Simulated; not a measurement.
All-electron card of Cu

```
Cu
1.0
     0.00000    1.78872    1.78872
     1.78872    0.00000    1.78872
     1.78872    1.78872    0.00000
Cu
1
Cartesian
  0.0000 0.0000 0.0000
```

The cell is the one relaxed in the Materials Project (mp-30), not relaxed further here; entries there can be hypothetical.

Method: DFT, r2SCAN, all-electron LAPW, scalar-relativistic.

Numerical set-up: a Γ-centred 17×17×17 k mesh, Fermi–Dirac smearing of 0.05 eV, basis error target 0.25 meV/atom, no spin polarisation.

```
Pressure at this cell                             : -3.8 kbar
Band gap                                          : none: with an odd electron count and no spin polarisation the bands can't all be full, a metal in this set-up (spin order or a larger cell could open a gap)
Density of states at the Fermi level (0.2 eV bin) : 0.30 states/eV per cell
Volume per atom                                   : 77.2 bohr³
```

Run time: the run behind this took 18 s (wall time) on one thread (processor not recorded). The program was a development build.
